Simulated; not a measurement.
**Calculated electric field gradients for Ca2Si**

The cell is a Materials Project structure (computed, not necessarily an observed phase), atoms as given.

```
Ca Si
1.0
     7.60545    0.00000    0.00000
     0.00000    4.83215    0.00000
     0.00000    0.00000    9.02186
Ca Si
8 4
Direct
  0.34566 0.75000 0.07507
  0.65434 0.25000 0.92493
  0.84566 0.75000 0.42493
  0.15434 0.25000 0.57507
  0.01909 0.25000 0.17859
  0.98091 0.75000 0.82141
  0.51909 0.25000 0.32141
  0.48091 0.75000 0.67859
  0.75305 0.25000 0.60401
  0.24695 0.75000 0.39599
  0.25305 0.25000 0.89599
  0.74695 0.75000 0.10401
```

Atom numbers follow the list; atoms alike are taken as one site, whose name carries the number of the first.

Method: Kohn–Sham DFT, PBE, plane waves and PAW, scalar-relativistic, 420 eV cutoff, Γ-centred 4×6×3 k-points, Fermi–Dirac smearing 0.02 eV.

C_Q = eQV_zz/h, which is 24.18 MHz for Q = 1 b and V_zz = 10²¹ V/m²; η = (V_xx − V_yy)/V_zz. Directions are in the Cartesian axes of the cell vectors above, for the atom listed; none is given where the gradient is under 0.02 or η is above 0.95.

Problem. Give the quadrupolar parameters of the distinct sites.

Solution. 

```json
{"site": "Ca1", "first atom": "1", "first shell": "4 Si at 2.99–3.06 Å, 8 Ca at 3.54–3.72 Å", "V_zz (10²¹ V/m²)": "1.23", "η": "0.03", "direction of V_zz (x, y, z)": "1.00 0.00 -0.09"}
{"site": "Ca5", "first atom": "5", "first shell": "3 Si at 3.11–3.25 Å; also 5 Ca at 3.54–3.60 Å, 2 Si at 3.56 Å", "V_zz (10²¹ V/m²)": "0.94", "η": "0.51", "direction of V_zz (x, y, z)": "-0.10 0.00 1.00"}
{"site": "Si", "first atom": "9", "first shell": "9 Ca at 2.99–3.56 Å", "V_zz (10²¹ V/m²)": "0.48", "η": "0.59", "direction of V_zz (x, y, z)": "0.58 0.00 0.81"}
```

With a gap of 0.3 eV on this mesh, small gradients can still move by 0.1 × 10²¹ V/m² or more as the k-mesh gets denser.

The run behind this (12 atoms in its input) needed 16 s of wall time on one thread of Intel Xeon 6975P-C (Granite Rapids). Command: `dft run input.yaml --threads 1 --pin off --max-ram 2560MiB --backend cpu --events-out ev --progress --plain --runs-dir out`. The host was shared with other jobs. The program was a development build.
